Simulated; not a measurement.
# NaTiS2: bands on a fine mesh, and optics, part 3 of 3

What do the bands imply for light and for carriers? Levels are solved on a fine mesh after the ground state. Runs: cell and atoms relaxed (PAW); reference run (PAW and LAPW).

DFT PBEsol.

### 5 Reference run, fine mesh, LAPW

Input file input.yaml:

```yaml
crystal:
  lattice:
    - [1.73923619798, 1.00414848709, 6.68807882741]
    - [-1.73923619798, 1.00414848709, 6.68807882741]
    - [0.0, -2.00829697418, 6.68807882741]
  atoms:
    - { symbol: Na, position: [0.5, 0.5, 0.5] }
    - { symbol: Ti, position: [0.0, 0.0, 0.0] }
    - { symbol: S, position: [0.262578987572, 0.262578987572, 0.262578987572] }
    - { symbol: S, position: [0.737421012428, 0.737421012428, 0.737421012428] }
kpoints:
  mp_grid: { grid: [12, 12, 12] }
scf:
  occupations: { method: fermi_dirac, width: 0.1 }
hamiltonian:
  xc: pbesol
  pseudopotentials: { kind: all_electron, lapw: { basis_error: 0.001 } }
output:
  forces: true
  stress: true
  eigenvalues: true
  eigenstates:
    nscf_kmesh: { grid: [16, 16, 16] }
    de_dk: true
    e_range: [-14, 14]
  optics:
    e_range: [0, 25]
    de: 0.2
    sigma: 0.1
    bands: { spectra_wanted_up_to: 25 }
    nscf_kmesh: { grid: [16, 16, 16] }
    drude_damping: 0.1
checkpoint:
  write: ck
  write_wavefunctions: false
```

Run with:

```
$ dft run input.yaml --threads 2 --pin off --max-ram 6144MiB --backend cpu --events-out ev --progress --plain --runs-dir out
```

The program printed:

```text
LAPW: plane waves up to 8.032 Å⁻¹, error target 1.0e-3 eV per atom; small_component_spin mean_spin; Na in spheres of 1.361 Å, 9 of its electrons in bands, Dirac shells []; S in spheres of 1.098 Å, 14 of its electrons in bands, Dirac shells []; Ti in spheres of 1.361 Å, 12 of its electrons in bands, Dirac shells [] (how accurate: hamiltonian.pseudopotentials.lapw.basis_error, Limitations)
Engine: dft
Pseudopotentials: kind: all_electron
Pseudopotential: Na, LAPW, valence charge 9, lapw/all_electron/scalar/gaussian/Na, Koelling and Harmon's equation, gaussian nucleus
Pseudopotential: Ti, LAPW, valence charge 12, lapw/all_electron/scalar/gaussian/Ti, Koelling and Harmon's equation, gaussian nucleus
Pseudopotential: S, LAPW, valence charge 14, lapw/all_electron/scalar/gaussian/S, Koelling and Harmon's equation, gaussian nucleus
Functional definition: PBEsol
  exchange = pbesol_x
  correlation = pbesol_c
Crystal: 4 atoms, lattice volume = 70.082 Å³
Basis set: ecut = 245.78850882746593 eV, 611 PW (Γ), FFT grids on a1−a3, a2−a3, a3, exchange–correlation at level 2
Bands: 30, of which v1, the nominal top of the filled ones, is band 25 counted from 1 (24 counted from 0)
Symmetry: 12 space group operations
Space group: R-3m (ITA 166), of the structure as read, at distance tolerance 4.1e-5 Å
k-points: 189 of 1728
Non-local potential: Na, projectors of the file, none
Non-local potential: Ti, projectors of the file, none
Non-local potential: S, projectors of the file, none
Initial density: superposition of atomic densities (chi_scale 0.1, normalization cell, long waves kept (reshape's long-wave potential 0.20 eV rms))
Initial wavefunctions: plane waves of lowest kinetic energy (no species holds an atomic orbital)
Functional: x = pbesol(κ = 0.804, μ = 0.12345679012345678), c = pbesol(β = 0.046)
iter 1 solved again at ethr=3.29e-3 eV; its pass at ethr=1.00e-1 eV (dr2=1.61e0 eV) is discarded
SCF iter   1: F=—  HF=-49314.562328 eV  |F-HF|=—  |Δ(HF+E_count)|=         —  Δρ=3.72e-2  dr2=1.61e0  ethr=3.29e-3  ⟨swp⟩=2.0  Hψ=40229  notcnv=0
preconditioner: auto → Kerker (q_TF=auto, 2.570 Å⁻¹)  [metal: Δε(μ)=0.002 eV  Ē_g=8.778 eV  σ=0.100 eV  W_gap=0.00  n_scr=22 (ndim 8)  ℏωp=18.3 eV  f_vac=0.000  D(μ)=2.03/eV (n_scr^D=16)]
SCF iter   2: F=—  HF=-49314.263020 eV  |F-HF|=—  |Δ(HF+E_count)|=   2.99e-1  Δρ=2.19e-2  dr2=1.67e0  ethr=3.29e-3  ⟨swp⟩=3.0  Hψ=17768  notcnv=0
SCF iter   3: F=—  HF=-49314.030611 eV  |F-HF|=—  |Δ(HF+E_count)|=   2.32e-1  Δρ=1.72e-2  dr2=6.16e-1  ethr=3.29e-3  ⟨swp⟩=2.2  Hψ=15476  notcnv=0
SCF iter   4: F=—  HF=-49313.911404 eV  |F-HF|=—  |Δ(HF+E_count)|=   1.19e-1  Δρ=7.48e-3  dr2=2.50e-1  ethr=1.26e-3  ⟨swp⟩=2.5  Hψ=16886  notcnv=0
iter 5 solved again at ethr=2.17e-5 eV; its pass at ethr=5.09e-4 eV (dr2=1.06e-2 eV) is discarded
SCF iter   5: F=—  HF=-49313.859356 eV  |F-HF|=—  |Δ(HF+E_count)|=   5.20e-2  Δρ=2.57e-3  dr2=1.06e-2  ethr=2.17e-5  ⟨swp⟩=2.1  Hψ=28611  notcnv=0
SCF iter   6: F=—  HF=-49313.857855 eV  |F-HF|=—  |Δ(HF+E_count)|=         —  Δρ=1.20e-3  dr2=2.77e-3  ethr=2.16e-5  ⟨swp⟩=2.0  Hψ=16048  notcnv=0
the basis was enlarged: its passes take 591.8 KiB over the memory plan, 2 of 2 planned eigensolver slots
SCF iter   7: F=—  HF=-49313.856437 eV  |F-HF|=—  |Δ(HF+E_count)|=   1.42e-3  Δρ=7.82e-4  dr2=1.77e-3  ethr=5.65e-6  ⟨swp⟩=3.0  Hψ=16978  notcnv=0
SCF iter   8: F=—  HF=-49313.856201 eV  |F-HF|=—  |Δ(HF+E_count)|=   2.36e-4  Δρ=5.56e-4  dr2=6.11e-4  ethr=3.61e-6  ⟨swp⟩=2.0  Hψ=16051  notcnv=0
SCF iter   9: F=—  HF=-49313.856024 eV  |F-HF|=—  |Δ(HF+E_count)|=   1.77e-4  Δρ=5.66e-5  dr2=3.16e-6  ethr=1.25e-6  ⟨swp⟩=2.5  Hψ=16168  notcnv=0
SCF iter  10: F=—  HF=-49313.856026 eV  |F-HF|=—  |Δ(HF+E_count)|=   1.69e-6  Δρ=4.34e-5  dr2=3.13e-6  ethr=6.45e-9  ⟨swp⟩=3.0  Hψ=17423  notcnv=0
SCF iter  11: F=—  HF=-49313.856025 eV  |F-HF|=—  |Δ(HF+E_count)|=   9.41e-7  Δρ=8.72e-6  dr2=1.08e-7  ethr=6.39e-9  ⟨swp⟩=2.5  Hψ=16175  notcnv=0
SCF iter  12: F=—  HF=-49313.856025 eV  |F-HF|=—  |Δ(HF+E_count)|=   7.73e-9  Δρ=2.75e-6  dr2=1.12e-8  ethr=2.20e-10  ⟨swp⟩=2.7  Hψ=16257  notcnv=0
SCF iter  13: F=—  HF=-49313.856025 eV  |F-HF|=—  |Δ(HF+E_count)|=   3.16e-9  Δρ=1.53e-6  dr2=3.46e-9  ethr=2.29e-11  ⟨swp⟩=3.0  Hψ=16874  notcnv=0
SCF iter  14: F=—  HF=-49313.856025 eV  |F-HF|=—  |Δ(HF+E_count)|=  3.57e-10  Δρ=4.97e-7  dr2=3.20e-10  ethr=7.05e-12  ⟨swp⟩=2.1  Hψ=16080  notcnv=0
SCF iter  15: F=—  HF=-49313.856025 eV  |F-HF|=—  |Δ(HF+E_count)|=  1.02e-10  Δρ=1.18e-7  dr2=2.36e-11  ethr=3.74e-12 (applied; sched 1.00e-12)  ⟨swp⟩=2.0  Hψ=16051  notcnv=0
SCF iter  16: F=-49313.856025 eV  HF=-49313.856025 eV  |F-HF|=8.00e-11  |Δ(HF+E_count)|=  9.46e-11  Δρ=5.70e-8  dr2=7.48e-12  ethr=3.74e-12 (applied; sched 1.00e-12)  ⟨swp⟩=2.0  Hψ=16051  notcnv=0
SCF 1 converged in 16 iterations: F = -49313.856025 eV  dr2 = 7.48e-12
NSCF: frozen V_eff on 417 k-points
the basis was enlarged: its passes take 11.3 MiB over the memory plan, 2 of 2 planned eigensolver slots
NSCF: frozen V_eff on 417 k-points
SCF converged after 16 iterations
Free energy (F): -49313.856025 eV
Harris-Foulkes:  -49313.856025 eV  (|F-HF|=8.00e-11)
Internal energy: -49313.781753 eV  (E = F + TS)
E sigma→0 (E₀):  -49313.818889 eV
Entropy (-TS):   -0.074272 eV (-18.568 meV/atom)
Fermi energy:    9.422125 eV
--- Per-component energies (eV) ---
  E_band       = -2834.745466
  E_kinetic    = 49625.862820
  E_xc         = -2865.301923
  E_electrostatic = -96074.342649  (all electrons and nuclei)
  E_smearing   = -0.074272  (= −TS)
  E_closure    = 0.000000  (closes the sum)
  E_atoms      = -49290.825524  (free atoms, spherical and without spin; not in F)
  Σ components = -49313.856025   (vs F -49313.856025, Δ=0.00e0)
  Basis errors (estimates in eV, not in F): energy 2.9e-4 per atom: plane waves 2.5e-4 (1.4e-4 summed), levels above the bands 5.3e-20, relativity 3.1e-9, radial functions 4.1e-5, core shells 1.5e-7; eigenvalues (radial functions only) 2.4e-6; not estimated: angular momenta, meshes, grids; target (lapw.basis_error) 1.0e-3; muffin-tin radii Na 1.361 Å, S 1.098 Å, Ti 1.361 Å
--- Forces (eV/Å), atoms counted from 1 ---
  atom   1  Na    -0.00000000     0.00000000     0.00000000
  atom   2  Ti    -0.00000000     0.00000000    -0.00000000
  atom   3  S      0.00000000    -0.00000000    -0.00108329
  atom   4  S      0.00000000     0.00000000     0.00108329
  max |Σ_I F_I| component: 4.11e-32 eV/Å
--- Stress (GPa, compression-positive) ---
       -0.000597      -0.000000      -0.000000
        0.000000      -0.000597       0.000000
       -0.000000       0.000000       0.006620
  P = ⅓ Tr σ = 0.0018 GPa (0.018 kbar)
--- Band table (eV; the first three rows and the last of 189) ---
  k-point 0: bands = ["-196.0057", "-196.0057", "-141.0551", "-141.0551", "-141.0551", "-141.0551", "-141.0516", "-141.0516", "-48.1432", "-42.6699", "-24.5028", "-24.5028", "-24.4424", "-14.7678", "-14.7494", "-14.7494", "-5.0593", "-3.8317", "3.1197", "5.9289", "5.9289", "7.0747", "8.2339", "8.2339", "9.4820", "9.4820", "9.5173", "12.0199", "12.0199", "12.6592"]
  k-point 1: bands = ["-196.0057", "-196.0057", "-141.0551", "-141.0551", "-141.0551", "-141.0551", "-141.0516", "-141.0516", "-48.1425", "-42.6697", "-24.5104", "-24.5045", "-24.4409", "-14.7667", "-14.7540", "-14.7504", "-4.9821", "-3.8088", "3.2204", "5.6504", "5.9480", "7.2247", "7.6588", "7.9910", "9.4851", "9.6942", "9.7119", "11.7381", "11.9648", "12.9342"]
  k-point 2: bands = ["-196.0057", "-196.0057", "-141.0551", "-141.0551", "-141.0551", "-141.0551", "-141.0516", "-141.0516", "-48.1408", "-42.6690", "-24.5310", "-24.5092", "-24.4368", "-14.7665", "-14.7635", "-14.7531", "-4.7620", "-3.7437", "3.5071", "5.1443", "5.9907", "6.5545", "7.3049", "7.5628", "9.3824", "10.0059", "10.0829", "11.4154", "11.8771", "13.4996"]
  k-point 188: bands = ["-196.0057", "-196.0057", "-141.0551", "-141.0551", "-141.0551", "-141.0551", "-141.0516", "-141.0516", "-48.1432", "-42.6699", "-24.5028", "-24.5028", "-24.4424", "-14.7683", "-14.7494", "-14.7494", "-4.9270", "-4.0354", "3.9413", "5.5543", "5.9511", "5.9511", "8.1606", "8.1606", "9.4884", "9.4884", "10.0627", "12.1157", "12.1157", "13.7810"]
--- Fermi surface from the table of eigenstates, both spin states counted (twice the sheets' area in a run without spin) ---
  How far the three rows differ hints at the mesh's error and does not bound it.
  reading                E - E_F (eV)   area (Å⁻²)  resistivity times mean free path along x, y, z (Ω·m²), under one mean free path over the surface
  by tetrahedra                0.0333       19.112  1.1071e-15  1.1071e-15  1.4494e-14
  by the states' slopes        0.0274       17.587  1.2038e-15  1.2038e-15  1.5537e-14
  on every second point        0.0210       20.772  1.0460e-15  1.0460e-15  7.9109e-15
```

Run time: 6.1 min. Hardware: 2 threads of Intel Xeon Platinum 8259CL at 2.50GHz (Skylake/Cascade Lake), shared host; peak memory 1.5 GiB.

Dielectric function (mesh 16×16×16, lines of 0.1 eV; the Drude term is formed anew from the plasma energy of the Fermi-surface sheets, so it departs from the program's file; smoothed further over energy, so single values depart from the program's file; independent particles, no excitons); n, R and the loss function are for light polarised along x:

| E (eV) | Re εxx | Im εxx | Re εzz | Im εzz | n | R | loss |
| --- | --- | --- | --- | --- | --- | --- | --- |
| 1.0 | -10.51 | 6.35 | 6.10 | 1.13 | 0.94 | 0.752 | 0.042 |
| 2.0 | 0.50 | 6.32 | 8.83 | 1.54 | 1.85 | 0.330 | 0.157 |
| 3.0 | 4.66 | 2.58 | 8.15 | 2.85 | 2.23 | 0.172 | 0.091 |
| 4.0 | 7.72 | 7.29 | 10.89 | 6.66 | 3.03 | 0.315 | 0.065 |
| 5.0 | 1.35 | 9.03 | 4.47 | 10.40 | 2.29 | 0.377 | 0.108 |
| 6.0 | -1.61 | 5.33 | 1.79 | 6.54 | 1.41 | 0.400 | 0.172 |
| 7.0 | 0.55 | 2.77 | 1.29 | 6.23 | 1.30 | 0.190 | 0.348 |
| 8.0 | 1.94 | 4.42 | 0.23 | 7.83 | 1.84 | 0.226 | 0.190 |
| 9.0 | 0.54 | 5.21 | -2.73 | 3.67 | 1.70 | 0.295 | 0.190 |
| 10.0 | -1.39 | 3.92 | -0.76 | 2.67 | 1.18 | 0.373 | 0.227 |
| 11.0 | -0.94 | 2.83 | -0.27 | 2.75 | 1.01 | 0.327 | 0.318 |
| 12.0 | -1.23 | 2.47 | -1.18 | 3.11 | 0.87 | 0.365 | 0.324 |
| 13.0 | -1.32 | 1.69 | -1.54 | 1.95 | 0.64 | 0.420 | 0.367 |
| 14.0 | -1.01 | 1.36 | -1.25 | 1.11 | 0.58 | 0.394 | 0.474 |
| 15.0 | -0.96 | 0.84 | -0.87 | 0.76 | 0.40 | 0.482 | 0.519 |
| 16.0 | -0.60 | 0.47 | -0.52 | 0.46 | 0.28 | 0.513 | 0.804 |
| 17.0 | -0.28 | 0.40 | -0.28 | 0.53 | 0.32 | 0.398 | 1.677 |
| 18.0 | -0.14 | 0.30 | -0.23 | 0.34 | 0.31 | 0.369 | 2.759 |
| 19.0 | 0.03 | 0.21 | -0.04 | 0.18 | 0.35 | 0.272 | 4.691 |
| 20.0 | 0.15 | 0.17 | 0.13 | 0.15 | 0.44 | 0.169 | 3.250 |
| 21.0 | 0.27 | 0.14 | 0.26 | 0.12 | 0.54 | 0.097 | 1.520 |
| 22.0 | 0.35 | 0.11 | 0.36 | 0.12 | 0.60 | 0.066 | 0.833 |
| 23.0 | 0.45 | 0.07 | 0.43 | 0.09 | 0.67 | 0.039 | 0.356 |
| 24.0 | 0.54 | 0.09 | 0.52 | 0.07 | 0.74 | 0.024 | 0.311 |
| 25.0 | 0.57 | 0.09 | 0.58 | 0.07 | 0.76 | 0.020 | 0.276 |

Sheets of the Fermi surface:

```csv
spin,band,filled share of the zone,states (1/eV/cell),mean speed (10⁶ m/s),area (1/Å²)
both,25,0.500,2.281,0.37,9.88
```

### 6 All runs together

| run | mesh | states at the Fermi level (1/eV/atom) | plasma energy x, y, z (eV) | mean speed (10⁶ m/s) |
| --- | --- | --- | --- | --- |
| reference run, PAW | 16×16×16 | 0.58 | 4.36, 4.36, 1.22 | 0.37 |
| reference run, LAPW | 16×16×16 | 0.58 | 4.36, 4.36, 1.22 | 0.37 |

### 7 Summary of results

The summary covers parts 1 to 3.

| quantity | value |
| --- | --- |
| states at the Fermi level (PAW) | 0.58 per eV and atom |
| bare Sommerfeld coefficient | 1.36 mJ/(K² mol of atoms) |
| plasma energy (x, y, z) | 4.4, 4.4, 1.2 eV |
| strongest local maximum of Im εxx | 4.6 eV |
| peak of the loss function along x | 18.7 eV |

What this shows: It is a metal with 1 band crossing the Fermi level, 0.58 states per eV and atom there and a mean speed of 0.37 × 10⁶ m/s. These are bare band values on this mesh, without coupling to phonons. The spectra hold no excitons and no local fields. Cautions: frozen-core PAW files fitted under PBE, their cores solved anew for the functional of the run; these sums move with the mesh, by several per cent and more for small sheets.
